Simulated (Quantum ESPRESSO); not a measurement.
## SnS under changes of volume

One of the cells (24.863 Å³/atom); the others are scaled copies at fixed shape and fractional positions:

```xyz
4
Lattice="2.0740 -5.7400 0.0000 2.0740 5.7400 0.0000 0.0000 0.0000 4.1770" Properties=species:S:1:pos:R:3 pbc="T T T"
Sn    2.0740    4.3624    3.1327
Sn    2.0740   -4.3624    1.0442
S     2.0740    1.7335    3.1327
S     2.0740   -1.7335    1.0442
```

Measurements of this composition are mostly on another form, of space group No. 62.

| Item | Value |
| --- | --- |
| Program | Quantum ESPRESSO 7.5 |
| Functional | PBEsol |
| Potentials or basis | PseudoDojo 0.4.1 SR PBEsol standard |
| Cutoff | 980 eV |
| Density cutoff | 3918 eV |
| k mesh | 5 × 5 × 5 |
| Occupations | fermi-dirac, width 0.05 eV |
| Spin | no spin polarisation |

```tsv
volume (Å³/atom)	energy over the lowest point (meV/atom)	pressure (GPa)	gap on the mesh (eV)	largest force (eV/Å)
23.371	0.00	-0.9	0.79	0.178
23.869	4.69	-2.1	0.84	0.232
24.366	13.01	-3.2	0.89	0.346
24.863	24.56	-4.2	0.93	0.453
25.360	38.99	-5.1	0.96	0.553
25.858	55.98	-5.9	0.98	0.647
26.355	?	?	?	?
```

Question: What does the run at 26.355 Å³/atom give?

Answer: Energy over the lowest point 75.26 meV/atom; pressure -6.6 GPa; gap on the mesh 1.00 eV; largest force 0.734 eV/Å.

Worked out: A Birch-Murnaghan fit of order 3 (a polynomial in V^(-2/3)) to the other rows has its minimum at 23.06 Å³/atom, just outside them, with B0 = V·E''(V) = 66 GPa and B' = 4.6 at fixed shape and positions, which overstates the stiffness. It gives 75.20 meV/atom at 26.355 Å³/atom, against the run's 75.26, and -dE/dV = -6.5 GPa, against -6.6. A parabola through the other rows of the gap, of slope 0.654 eV per unit of ln V there, extrapolates to 1.00 eV, against the run's 1.00.

Energies are extrapolated to zero smearing.

Caveats: spin-orbit coupling is left out, which moves the levels of the heavy elements; an odd mesh through Γ misses points on the zone boundary, where band edges often lie; the cell was measured hot, at 905 K.

Cost: 7 timed runs behind this (PBEsol single point; inputs of 4 atoms) needed 80 to 84 s of wall time each (median 82 s), on one thread of Arm Neoverse V2. Launch command: `OMP_NUM_THREADS=1 pw.x -in pw.in > pw.out`. The hosts were shared with other jobs.
